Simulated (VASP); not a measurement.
Crystal: SiO2.

```
CELL_PARAMETERS angstrom
5.02117 0.00000 0.00000
-2.51059 4.34846 0.00000
0.00000 0.00000 5.51020
ATOMIC_POSITIONS crystal
Si 0.00000 0.47666 0.33333
Si 0.52334 0.52334 0.00000
Si 0.47666 0.00000 0.66667
O 0.15935 0.74464 0.53826
O 0.58529 0.84065 0.87159
O 0.25536 0.41471 0.20493
O 0.41471 0.25536 0.79507
O 0.84065 0.58529 0.12841
O 0.74464 0.15935 0.46174
```

The cell comes from a database or a generator and needn't be the stable form of this composition.

Base run:

| Item | Value |
| --- | --- |
| Program | VASP 6.6.1 |
| Functional | PBE |
| Potentials or basis | VASP PAW PBE potentials, release 64 (Si, O) |
| Cutoff | 450 eV |
| k mesh | 8 × 8 × 6 |
| Occupations | gaussian, width 0.02 eV |
| Spin | no spin polarisation |

Its results: band gap on the k mesh 5.69 eV, indirect (least direct gap 6.02 eV).

Problem. After a change of settings the same cell gave: band gap on the k mesh 5.46 eV, indirect (least direct gap 5.80 eV). Which change was it?
A. further incar settings from ALGO = Fast; EDIFF = 1e-06; NBANDS = 34 to ALGO = Fast; EDIFF = 1e-08; IBRION = 8
B. functional from PBE to r2SCAN; further incar settings from ALGO = Fast; EDIFF = 1e-06; NBANDS = 34 to ALGO = Normal; EDIFF = 1e-06; NBANDS = 34
C. functional from PBE to LDA; potentials or basis from VASP PAW PBE potentials, release 64 (Si, O) to VASP PAW LDA potentials, release 64 (Si, O)
D. cutoff from 450 eV to 600 eV

Solution. C.

Timing: 5 timed runs behind this (inputs of 9 atoms) took 55 s to 18 min of wall time each (median 1.7 min), on 4 MPI ranks of Intel Xeon Platinum 8559C (Emerald Rapids). Of these: LDA band structure, 55 s; PBE band structure (2 runs), 56 s to 1.7 min each; r2SCAN band structure, 2.7 min. Launch command: `mpirun -np 4 vasp_std > vasp.out`. This isn't a like-for-like benchmark. The hosts were shared, so the times are rough.
